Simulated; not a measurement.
# TaS2 (P6_3/mmc): further runs

The runs below take TaS2 through band structure, single point, equation of state, with BPBE, PBE.

Everything below comes from runs of the program. Logs are shortened: lines on timing, memory, paths and dates and some standing lists are left out, and cuts for length are marked.

## 1. Starting point

The structure is hexagonal, space group P6_3/mmc (No. 194). Conventional cell: a = 3.339 Å, b = 3.339 Å, c = 12.551 Å, α = 90.00°, β = 90.00°, γ = 120.00°. Around Ta (site symmetry -6m2) lie 6 S at 2.47 Å. S (site symmetry 3m) has 3 Ta at 2.47 Å as nearest neighbours.

The cell is a database's computed one.

## 2. Band structure, BPBE

input.yaml

```yaml
crystal:
  lattice:
    - [3.3385202152, 0.0, 0.0]
    - [-1.6692601076, 2.8912433174, 0.0]
    - [0.0, 0.0, 12.55107349]
  atoms:
    - { symbol: Ta, position: [0.0, 0.0, 0.75] }
    - { symbol: Ta, position: [0.0, 0.0, 0.25] }
    - { symbol: S, position: [0.3333333333, 0.6666666667, 0.37346722] }
    - { symbol: S, position: [0.6666666667, 0.3333333333, 0.87346722] }
    - { symbol: S, position: [0.6666666667, 0.3333333333, 0.62653278] }
    - { symbol: S, position: [0.3333333333, 0.6666666667, 0.12653278] }
hamiltonian:
  xc: { exchange: b88, correlation: pbe }
  pseudopotentials: { kind: paw }
kpoints:
  mp_grid: { grid: [9, 9, 3] }
  band_path:
    path:
      - [[0.0, 0.0, 0.0], [0.5, 0.0, 0.0], [0.3333333333, 0.3333333333, 0.0], [0.0, 0.0, 0.0], [0.0, 0.0, 0.5], [0.5, 0.0, 0.5], [0.3333333333, 0.3333333333, 0.5], [0.0, 0.0, 0.5]]
      - [[0.5, 0.0, 0.5], [0.5, 0.0, 0.0]]
      - [[0.3333333333, 0.3333333333, 0.0], [0.3333333333, 0.3333333333, 0.5]]
    npoints: 14
scf:
  occupations: { method: fermi_dirac, width: 0.05 }
  n_extra_bands: 15
output:
  forces: true
  stress: true
  eigenvalues: true
  fatbands: false
  write_density: true
  write_potential: true
  elf: true
  volumetric_format: npy
```

Potentials or basis: built-in PAW.

On the command line:

```
dft run input.yaml --threads 2 --pin off --max-ram 5120MiB --backend cpu --events-out ev --progress --plain --runs-dir out
```

Standard output:

```text
Warning: RAYON_NUM_THREADS=2 ignored (pool sized by the plan → 2); use --threads N
scf.n_extra_bands = 15 over 25 filled bands (N_el = 50.0): the run solves 40 bands
Engine: dft, x86_64-unknown-linux-gnu
Pseudopotentials: kind: paw
Pseudopotential: Ta, paw, valence charge 13, recommended cutoff 420 eV (normal), Ta.paw
Pseudopotential: S, paw, valence charge 6, recommended cutoff 420 eV (normal), S.paw
Functional definition: unnamed
  exchange = b88_x
  correlation = pbe_c
Crystal: 6 atoms, lattice volume = 121.149 Å³
Basis set: ecut = 420 eV, 2393 PW (Γ), exchange–correlation on 48×48×180 points (8 copies of the dense FFT grid, shifted against one another)
Bands: 40, of which v1, the nominal top of the filled ones, is band 25 counted from 1 (24 counted from 0)
Symmetry: 24 space group operations
Space group: P63/mmc (ITA 194), of the structure as read, at distance tolerance 4.9e-5 Å
k-points: 24 of 243
Non-local potential: Ta, projectors of the file, l = 0: 3, l = 1: 2, l = 2: 2, l = 3: 1
Non-local potential: S, projectors of the file, l = 0: 2, l = 1: 2, l = 2: 2
PAW form: soft (Blöchl's): semilocal exchange-correlation on the pseudo side does not see the compensation charge
PAW frozen core: Ta, regenerated for the run's functional, and the local potential with it (the file was generated under x = pbe(κ = 0.804, μ = 0.2195149727645171), c = pbe(β = 0.06672455060314922))
PAW frozen core: S, regenerated for the run's functional, and the local potential with it (the file was generated under x = pbe(κ = 0.804, μ = 0.2195149727645171), c = pbe(β = 0.06672455060314922))
PAW one-centre angular grid: Ta, 590 points (default); XC on 64 Gauss nodes
PAW one-centre angular grid: S, 110 points (default); XC on 64 Gauss nodes
Initial density: superposition of atomic densities (neutral atoms: chi_scale 0, normalization atom), corrected by the library's trained network
Initial wavefunctions: pseudopotential atomic-orbital guess
Functional: x = b88, c = pbe(β = 0.06672455060314922)
SCF iter   1: F=—  HF=-23565.285214 eV  |F-HF|=—  |Δ(HF+E_count)|=         —  Δρ=3.42e-3  dr2=5.14e-3  ethr=1.77e-3  ⟨swp⟩=5.9  Hψ=4383  notcnv=0  defer=91
preconditioner: auto → LDOS  [metal: Δε(μ)=0.103 eV  Ē_g=10.533 eV  σ=0.050 eV  W_gap=0.44  n_scr=26 (ndim 8)  ℏωp=19.7 eV  f_vac=0.022  D(μ)=4.42/eV (n_scr^D=40)  β→1.0]
SCF iter   2: F=—  HF=-23565.296885 eV  |F-HF|=—  |Δ(HF+E_count)|=   1.17e-2  Δρ=8.40e-4  dr2=9.84e-4  ethr=1.03e-5  ⟨swp⟩=2.0  Hψ=1793  notcnv=0  defer=149
SCF iter   3: F=—  HF=-23565.296781 eV  |F-HF|=—  |Δ(HF+E_count)|=   1.04e-4  Δρ=3.50e-4  dr2=2.12e-4  ethr=1.97e-6  ⟨swp⟩=2.0  Hψ=1215  notcnv=0  defer=149
SCF iter   4: F=—  HF=-23565.296765 eV  |F-HF|=—  |Δ(HF+E_count)|=   1.59e-5  Δρ=1.25e-4  dr2=1.14e-5  ethr=4.23e-7  ⟨swp⟩=2.0  Hψ=1121  notcnv=0  defer=149
SCF iter   5: F=—  HF=-23565.296596 eV  |F-HF|=—  |Δ(HF+E_count)|=   1.69e-4  Δρ=3.57e-5  dr2=8.29e-7  ethr=2.28e-8  ⟨swp⟩=2.0  Hψ=1215  notcnv=0  defer=149
SCF iter   6: F=-23565.296597 eV  HF=-23565.296597 eV  |F-HF|=1.84e-8  |Δ(HF+E_count)|=   1.08e-6  Δρ=8.33e-6  dr2=7.06e-8  ethr=2.00e-10  ⟨swp⟩=17.4  Hψ=7532  notcnv=0
SCF 1 converged in 6 iterations: F = -23565.296597 eV  dr2 = 7.06e-8
NSCF: frozen V_eff on 129 k-points
SCF converged after 6 iterations
Free energy (F): -23565.296597 eV
Harris-Foulkes:  -23565.296597 eV  (|F-HF|=1.84e-8)
Internal energy: -23565.259585 eV  (E = F + TS)
E sigma→0 (E₀):  -23565.278091 eV
Entropy (-TS):   -0.037013 eV (-6.169 meV/atom)
Fermi energy:    8.942215 eV
--- Per-component energies (eV) ---
  E_band       = -414.844820
  E_kinetic    = 1161.525356
  E_local      = -3112.903654  (includes V_loc(G=0)·N_el)
  E_nonlocal   = 143.726510
  E_hartree    = 1200.954257
  E_xc         = -829.658316
  E_vxc        = -761.505505  (∫ρ·V_xc dr)
  E_paw        = -19277.834207  (= ΣΔE_a)
  E_vpaw       = -247.601733  (= ΣTr[D̂ρ^β])
  E_aug_tail   = 0.000299  (compensation charges beyond the density's cutoff)
  E_ewald      = -2850.905669
  E_core_change = -0.164161  (= ΣΔE_core)
  E_smearing   = -0.037013  (= −TS)
  E_closure    = -0.000000  (closes the sum)
  Σ components = -23565.296597   (vs F -23565.296597, Δ=0.00e0)
--- Forces (eV/Å), atoms counted from 1 ---
  atom   1  Ta     0.00000000    -0.00000000     0.00000000
  atom   2  Ta     0.00000000     0.00000000     0.00000000
  atom   3  S      0.00000000     0.00000000     0.16843187
  atom   4  S     -0.00000000    -0.00000000     0.16843187
  atom   5  S      0.00000000    -0.00000000    -0.16843187
  atom   6  S      0.00000000     0.00000000    -0.16843187
  max |Σ_I F_I| component: 5.55e-17 eV/Å
--- Stress (GPa, compression-positive) ---
        0.887427       0.000000       0.000000
        0.000000       0.887427       0.000000
        0.000000       0.000000       2.660988
  P = ⅓ Tr σ = 1.4786 GPa (14.786 kbar)
--- Band table (eV; the first three rows and the last of 24) ---
  k-point 0: bands = ["-59.0508", "-59.0508", "-25.5634", "-25.5634", "-25.4529", "-25.4529", "-25.4529", "-25.4529", "-5.2005", "-5.0357", "-3.6882", "-3.3771", "2.9413", "3.8128", "6.4201", "6.4201", "6.4427", "6.4427", "6.6211", "7.5601", "7.5601", "7.5812", "7.5812", "8.4844", "9.6776", "10.5551", "12.1102", "12.1102", "12.2397", "12.2397", "12.2659", "12.2659", "12.3383", "12.3383", "13.5427", "13.8297", "16.8846", "17.1674", "17.8847", "19.1473"]
  k-point 1: bands = ["-59.0508", "-59.0508", "-25.5634", "-25.5634", "-25.4529", "-25.4529", "-25.4529", "-25.4529", "-5.1641", "-5.0824", "-3.6064", "-3.4516", "3.1224", "3.5464", "6.4256", "6.4256", "6.4369", "6.4369", "7.0447", "7.5655", "7.5655", "7.5760", "7.5760", "7.9084", "10.0472", "10.4293", "12.1280", "12.1280", "12.1801", "12.1801", "12.3115", "12.3115", "12.3351", "12.3351", "13.6190", "13.7629", "16.9299", "17.0725", "18.1632", "18.8393"]
  k-point 2: bands = ["-59.0493", "-59.0493", "-25.5568", "-25.5567", "-25.4883", "-25.4883", "-25.4610", "-25.4610", "-5.0306", "-4.8672", "-3.6306", "-3.3365", "3.1489", "4.0127", "5.9217", "5.9581", "6.2876", "6.5676", "6.5991", "7.0533", "7.2842", "7.3301", "7.5981", "8.5426", "9.5811", "10.1161", "11.9525", "12.1100", "12.1284", "12.2114", "12.2633", "12.4046", "12.4621", "12.6006", "14.3699", "14.6513", "17.6537", "17.8534", "17.9557", "18.4411"]
  k-point 23: bands = ["-59.0358", "-59.0358", "-25.6764", "-25.6764", "-25.6401", "-25.6401", "-25.4990", "-25.4990", "-3.1841", "-3.1841", "-2.9486", "-2.9486", "3.9482", "3.9482", "4.1876", "4.2852", "4.9859", "4.9859", "5.4634", "5.4634", "6.1255", "6.3080", "7.1746", "7.1746", "9.6295", "9.6295", "11.2406", "11.2555", "13.0590", "13.0590", "13.8934", "13.8934", "14.7430", "14.7430", "15.5018", "16.2104", "16.3580", "16.3580", "18.3367", "19.3278"]
```

Run time: 9.6 s. Hardware: 2 threads of INTEL XEON PLATINUM 8581C at 2.30GHz (Emerald Rapids), shared host; peak memory 0.64 GiB.

What came out:

```yaml
Free_energy: -23565.2966 eV
Pressure: 1.5 GPa
Largest_force: 0.168 eV/Å
Band_gap_on_the_k_mesh: none (metal or under the smearing width)
```

Forces in eV/Å, atoms in the order of the input:
```
Ta   0.000  0.000  0.000
Ta   0.000  0.000  0.000
S    0.000  0.000  0.168
S    0.000  0.000  0.168
S    0.000  0.000 -0.168
S    0.000  0.000 -0.168
```

Levels at the corners of the path, in eV from the Fermi level:
```tsv
point	band 20	band 21	band 22	band 23	band 24	band 25	band 26	band 27	band 28	band 29
Γ	-1.38	-1.38	-1.36	-1.36	-0.46	0.74	1.61	3.17	3.17	3.30
M	-2.92	-2.00	-1.40	-1.25	-1.06	-0.38	-0.13	3.55	3.59	3.93
K	-3.42	-2.91	-2.55	-1.78	-1.78	0.68	0.68	2.29	2.32	4.31
Γ	-1.38	-1.38	-1.36	-1.36	-0.46	0.74	1.61	3.17	3.17	3.30
A	-1.48	-1.37	-1.37	-1.37	-1.37	1.33	1.33	3.21	3.21	3.21
L	-2.96	-1.57	-1.57	-1.32	-1.32	-0.20	-0.20	3.57	3.57	3.93
H	-3.50	-2.72	-2.72	-1.76	-1.76	0.69	0.69	2.31	2.31	4.07
A	-1.48	-1.37	-1.37	-1.37	-1.37	1.33	1.33	3.21	3.21	3.21
L	-2.96	-1.57	-1.57	-1.32	-1.32	-0.20	-0.20	3.57	3.57	3.93
M	-2.92	-2.00	-1.40	-1.25	-1.06	-0.38	-0.13	3.55	3.59	3.93
K	-3.42	-2.91	-2.55	-1.78	-1.78	0.68	0.68	2.29	2.32	4.31
H	-3.50	-2.72	-2.72	-1.76	-1.76	0.69	0.69	2.31	2.31	4.07
```

Caveat: spin-orbit coupling is left out, which moves the levels of the heavy elements; the PAW data sets come from PBE, with cores solved anew for the run's functional, which leaves a small shift of forces and pressure.

## 3. Single point, PBE, 18.98 Å³/atom (volume scaled by 0.94)

input.yaml

```yaml
crystal:
  lattice:
    - [3.2703680265, 0.0, 0.0]
    - [-1.6351840132, 2.8322217906, 0.0]
    - [0.0, 0.0, 12.2948572403]
  atoms:
    - { symbol: Ta, position: [0.0, 0.0, 0.75] }
    - { symbol: Ta, position: [0.0, 0.0, 0.25] }
    - { symbol: S, position: [0.3333333333, 0.6666666667, 0.37346722] }
    - { symbol: S, position: [0.6666666667, 0.3333333333, 0.87346722] }
    - { symbol: S, position: [0.6666666667, 0.3333333333, 0.62653278] }
    - { symbol: S, position: [0.3333333333, 0.6666666667, 0.12653278] }
hamiltonian:
  xc: pbe
  pseudopotentials: { kind: nc, accuracy: standard }
kpoints:
  mp_grid: { grid: [9, 9, 3] }
scf:
  occupations: { method: fermi_dirac, width: 0.05 }
output:
  forces: true
  stress: true
  eigenvalues: true
```

Potentials or basis: PseudoDojo standard (PBE files).

On the command line:

```
dft run input.yaml --threads 2 --pin off --max-ram 5120MiB --backend cpu --events-out ev --progress --plain --runs-dir out
```

It took 4.3 s on 2 threads of INTEL XEON PLATINUM 8581C at 2.30GHz (Emerald Rapids), shared host; peak memory 0.57 GiB.

It converged, with:

| Property | Result |
| --- | --- |
| Free energy | -4746.9020 eV |
| Pressure | 10.4 GPa |
| Largest force | 1.220 eV/Å |
| Band gap on the k mesh | none (metal or under the smearing width) |

Caveat: this functional lacks dispersion, which binds the layers, so the pressure and a relaxed spacing across them are unreliable; forces of over 1 eV/Å show positions far from the minimum, so gaps and moduli don't describe the material at rest.

## 4. Single point, PBE, 19.38 Å³/atom (volume scaled by 0.96)

input.yaml, as its differences from that of step 3:

```diff
@@ -2,5 +2,5 @@
   lattice:
-    - [3.2703680265, 0.0, 0.0]
-    - [-1.6351840132, 2.8322217906, 0.0]
-    - [0.0, 0.0, 12.2948572403]
+    - [3.293399546, 0.0, 0.0]
+    - [-1.646699773, 2.8521676717, 0.0]
+    - [0.0, 0.0, 12.3814435947]
   atoms:
```

On the command line:

```
dft run input.yaml --threads 2 --pin off --max-ram 5120MiB --backend cpu --events-out ev --progress --plain --runs-dir out
```

Run time: 4.2 s. Hardware: 2 threads of INTEL XEON PLATINUM 8581C at 2.30GHz (Emerald Rapids), shared host; peak memory 0.58 GiB.

It converged, with:

```
Free energy            : -4747.0341 eV
Pressure               : 7.1 GPa
Largest force          : 0.851 eV/Å
Band gap on the k mesh : none (metal or under the smearing width)
```

Caveat: this functional lacks dispersion, which binds the layers, so the pressure and a relaxed spacing across them are unreliable.

## 5. Single point, PBE, 19.79 Å³/atom (volume scaled by 0.98)

input.yaml, as its differences from that of step 4:

```diff
@@ -2,5 +2,5 @@
   lattice:
-    - [3.293399546, 0.0, 0.0]
-    - [-1.646699773, 2.8521676717, 0.0]
-    - [0.0, 0.0, 12.3814435947]
+    - [3.3161133641, 0.0, 0.0]
+    - [-1.6580566821, 2.8718384152, 0.0]
+    - [0.0, 0.0, 12.4668355593]
   atoms:
```

On the command line:

```
dft run input.yaml --threads 2 --pin off --max-ram 5120MiB --backend cpu --events-out ev --progress --plain --runs-dir out
```

It took 4.2 s on 2 threads of INTEL XEON PLATINUM 8581C at 2.30GHz (Emerald Rapids), shared host; peak memory 0.59 GiB.

The run converged. Its results:

```yaml
Free_energy: -4747.1184 eV
Pressure: 4.1 GPa
Largest_force: 0.509 eV/Å
Band_gap_on_the_k_mesh: none (metal or under the smearing width)
```

Caveat: this functional lacks dispersion, which binds the layers, so the pressure and a relaxed spacing across them are unreliable.

## 6. Single point, PBE, 20.19 Å³/atom

input.yaml, as its differences from that of step 5:

```diff
@@ -2,5 +2,5 @@
   lattice:
-    - [3.3161133641, 0.0, 0.0]
-    - [-1.6580566821, 2.8718384152, 0.0]
-    - [0.0, 0.0, 12.4668355593]
+    - [3.3385202152, 0.0, 0.0]
+    - [-1.6692601076, 2.8912433174, 0.0]
+    - [0.0, 0.0, 12.55107349]
   atoms:
```

Potentials or basis: PseudoDojo standard (PBE files).

On the command line:

```
dft run input.yaml --threads 2 --pin off --max-ram 5120MiB --backend cpu --events-out ev --progress --plain --runs-dir out
```

Wall time 4.4 s (2 threads of INTEL XEON PLATINUM 8581C at 2.30GHz (Emerald Rapids), shared host); peak memory 0.58 GiB.

The run converged. Its results:

| Item | Value |
| --- | --- |
| Free energy | -4747.1596 eV |
| Pressure | 1.4 GPa |
| Largest force | 0.192 eV/Å |
| Band gap on the k mesh | none (metal or under the smearing width) |

Caveat: this functional lacks dispersion, which binds the layers, so the pressure and a relaxed spacing across them are unreliable.

## 7. Single point, PBE, 20.60 Å³/atom (volume scaled by 1.02)

input.yaml, as its differences from that of step 6:

```diff
@@ -2,5 +2,5 @@
   lattice:
-    - [3.3385202152, 0.0, 0.0]
-    - [-1.6692601076, 2.8912433174, 0.0]
-    - [0.0, 0.0, 12.55107349]
+    - [3.3606302649, 0.0, 0.0]
+    - [-1.6803151325, 2.9103911822, 0.0]
+    - [0.0, 0.0, 12.6341956044]
   atoms:
```

On the command line:

```
dft run input.yaml --threads 2 --pin off --max-ram 5120MiB --backend cpu --events-out ev --progress --plain --runs-dir out
```

Wall time 4.4 s (2 threads of INTEL XEON PLATINUM 8581C at 2.30GHz (Emerald Rapids), shared host); peak memory 0.59 GiB.

Results (log left out):

| Property | Result |
| --- | --- |
| Free energy | -4747.1618 eV |
| Pressure | -1.1 GPa |
| Largest force | 0.103 eV/Å |
| Band gap on the k mesh | none (metal or under the smearing width) |

Caveat: this functional lacks dispersion, which binds the layers, so the pressure and a relaxed spacing across them are unreliable.

## 8. Single point, PBE, 21.00 Å³/atom (volume scaled by 1.04)

input.yaml, as its differences from that of step 7:

```diff
@@ -2,5 +2,5 @@
   lattice:
-    - [3.3606302649, 0.0, 0.0]
-    - [-1.6803151325, 2.9103911822, 0.0]
-    - [0.0, 0.0, 12.6341956044]
+    - [3.3824531509, 0.0, 0.0]
+    - [-1.6912265754, 2.9292903558, 0.0]
+    - [0.0, 0.0, 12.7162381344]
   atoms:
```

On the command line:

```
dft run input.yaml --threads 2 --pin off --max-ram 5120MiB --backend cpu --events-out ev --progress --plain --runs-dir out
```

Wall time 4.6 s (2 threads of INTEL XEON PLATINUM 8581C at 2.30GHz (Emerald Rapids), shared host); peak memory 0.58 GiB.

It converged, with:

* Free energy: -4747.1290 eV
* Pressure: -3.3 GPa
* Largest force: 0.376 eV/Å
* Band gap on the k mesh: none (metal or under the smearing width)

Caveat: this functional lacks dispersion, which binds the layers, so the pressure and a relaxed spacing across them are unreliable.

## 9. Single point, PBE, 21.40 Å³/atom (volume scaled by 1.06)

input.yaml, as its differences from that of step 8:

```diff
@@ -2,5 +2,5 @@
   lattice:
-    - [3.3824531509, 0.0, 0.0]
-    - [-1.6912265754, 2.9292903558, 0.0]
-    - [0.0, 0.0, 12.7162381344]
+    - [3.4039980193, 0.0, 0.0]
+    - [-1.7019990097, 2.9479487592, 0.0]
+    - [0.0, 0.0, 12.7972354656]
   atoms:
```

Potentials or basis: PseudoDojo standard (PBE files).

On the command line:

```
dft run input.yaml --threads 2 --pin off --max-ram 5120MiB --backend cpu --events-out ev --progress --plain --runs-dir out
```

Wall time 5 s (2 threads of INTEL XEON PLATINUM 8581C at 2.30GHz (Emerald Rapids), shared host); peak memory 0.59 GiB.

It converged, with:

- Free energy: -4747.0645 eV
- Pressure: -5.2 GPa
- Largest force: 0.629 eV/Å
- Band gap on the k mesh: none (metal or under the smearing width)

Caveat: this functional lacks dispersion, which binds the layers, so the pressure and a relaxed spacing across them are unreliable.

## 10. Equation of state, PBE

Potentials or basis: PseudoDojo standard.

No new run: the results of the series are fitted here.

Results:

| Quantity | Value |
| --- | --- |
| Equilibrium volume | 20.42 Å³/atom |
| Bulk modulus at fixed shape and positions | 123 GPa |
| Pressure derivative of the bulk modulus | 4.2 |

Energy against volume, from the lowest point:
```
volume (Å³/atom)  energy (meV/atom)
          18.980              43.30
          19.384              21.28
          19.788               7.23
          20.191               0.37
          20.595               0.00
          20.999               5.47
          21.403              16.22
```

Caveat: the cell was scaled at fixed shape and fractional positions, which overstates the stiffness of a crystal with free parameters, most of all of layers and chains; this functional lacks dispersion, which binds the layers, so the pressure and a relaxed spacing across them are unreliable.
